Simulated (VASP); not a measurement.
RbCdF3:

```xyz
5
Lattice="4.4250 0.0000 0.0000 0.0000 4.4250 0.0000 0.0000 0.0000 4.4250" Properties=species:S:1:pos:R:3 pbc="T T T"
Cd    2.2125    2.2125    2.2125
Rb    0.0000    0.0000    0.0000
F     2.2125    2.2125    0.0000
F     2.2125    0.0000    2.2125
F     0.0000    2.2125    2.2125
```

The cell comes from a database or a generator and needn't be the stable form of this composition.

```yaml
Program: VASP 6.6.1
Task: relaxation of cell and atoms
Functional: PBE
Dispersion: D4
Potentials_or_basis: VASP PAW PBE potentials, release 64 (Cd, Rb_sv, F)
Cutoff: 600 eV
k_mesh: 5 × 5 × 5
Occupations: fermi-dirac, width 0.05 eV
Spin: no spin polarisation
```

At the start: pressure 2.2 GPa; volume 17.33 Å³/atom.

Where does the relaxation end?

Over 3 steps the energy falls by 4.1 meV/atom and the volume is 17.95 Å³/atom (+3.6 %); space group Pm-3m (No. 221, to 0.05 Å).

The path:
| step | energy change (eV) | largest force (eV/Å) | pressure (GPa) | volume (Å³) |
| --- | --- | --- | --- | --- |
| 1 | 0.0000 | 0.0000 | 2.17 | 86.64 |
| 2 | -0.0203 | 0.0000 | 0.09 | 89.62 |
| 3 | -0.0203 | 0.0000 | -0.02 | 89.77 |

Final structure:
```cif
data_structure
_symmetry_space_group_name_H-M 'P 1'
_symmetry_Int_Tables_number 1
_cell_length_a 4.4776
_cell_length_b 4.4776
_cell_length_c 4.4776
_cell_angle_alpha 90.000
_cell_angle_beta 90.000
_cell_angle_gamma 90.000
_cell_volume 89.77
loop_
_atom_site_label
_atom_site_type_symbol
_atom_site_fract_x
_atom_site_fract_y
_atom_site_fract_z
_atom_site_occupancy
Cd1 Cd 0.50000 0.50000 0.50000 1
Rb1 Rb 0.00000 0.00000 0.00000 1
F1 F 0.50000 0.50000 0.00000 1
F2 F 0.50000 0.00000 0.50000 1
F3 F 0.00000 0.50000 0.50000 1
```

The PBE+D4 cell relaxation behind this (5 atoms in its input) took 24 s of wall time on one MPI rank of Intel Xeon 6975P-C (Granite Rapids). Command: `mpirun -np 1 vasp_std > vasp.out`. The host was shared, so the time is rough.
